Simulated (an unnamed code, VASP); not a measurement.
## Mn: VASP beside the unnamed code

The input INCAR:

```
  PREC = Accurate
  ENCUT = 520
  EDIFF = 1E-6
  ISMEAR = 0
  SIGMA = 0.15
  LREAL = F
  LASPH = T
  NELM = 60
  ALGO = Normal
  ISIF = 2
  LWAVE = F
  LCHARG = F
  GGA = PS
  NBANDS = 20
```

KPOINTS

```
regular mesh
0
Gamma
  21 21 12
```

Contents of POSCAR:

```
Mn
1.0
    2.4091363974      0.0000000000      0.0000000000
   -1.2045681987      2.0863733214      0.0000000000
    0.0000000000      0.0000000000      3.9054091500
Mn
2
Direct
    0.6666666667      0.3333333333      0.7500000000
    0.3333333333      0.6666666667      0.2500000000
```

Input for the unnamed code:

```yaml
crystal:
  lattice:
    - [2.4091363974, 0.0, 0.0]
    - [-1.2045681987, 2.0863733214, 0.0]
    - [0.0, 0.0, 3.90540915]
  atoms:
    - { symbol: Mn, position: [0.6666666667, 0.3333333333, 0.75] }
    - { symbol: Mn, position: [0.3333333333, 0.6666666667, 0.25] }
basis:
  ecutwfc: 420
kpoints:
  mp_grid: { grid: [21, 21, 12] }
hamiltonian:
  xc: pbesol
scf:
  occupations: { method: gaussian, width: 0.15 }
output:
  forces: true
  stress: true
  eigenvalues: true
```

Change from the starting cell: strain -0.030 along x and y, -0.030 along z, atoms carried along.

Alike in both runs: task single point; functional PBEsol; k mesh 21 × 21 × 12; occupations gaussian, width 0.15 eV; no spin polarisation.

|  | VASP | unnamed code |
| --- | --- | --- |
| version | VASP 6.6.1 | unnamed code |
| potentials or method | VASP PAW PBE potentials, release 64 (Mn_pv) | scalar-relativistic, plane waves, PAW |
| plane-wave cutoff (eV) | 520 | 420 |
| valence electrons in the cell | 26 | 30 |

VASP gave:

* gap on the k mesh at the Fermi level (eV): none
* pressure (GPa): 17.4
* largest component of the traceless stress (GPa): 0.91

**Question.** Estimate the unnamed code's values.

**Answer.** gap on the k mesh at the Fermi level (eV): none; pressure (GPa): 17.4; largest component of the traceless stress (GPa): 0.81.

A gap of «none» marks a metal or a gap that the smearing closes. The functional is the same, so the differences come from potentials, cutoffs and numerics. The two sets of potentials don't hold the same shells in valence.

Caveats: so large a pressure means that the cell lies far from this level's equilibrium, or that cutoff or potentials fall short (VASP); the potentials were made for another functional, which shifts forces and pressure (VASP); the run has no spin polarisation. Spin polarisation is off, so any magnetic state and its effect on volume and gap are missing.
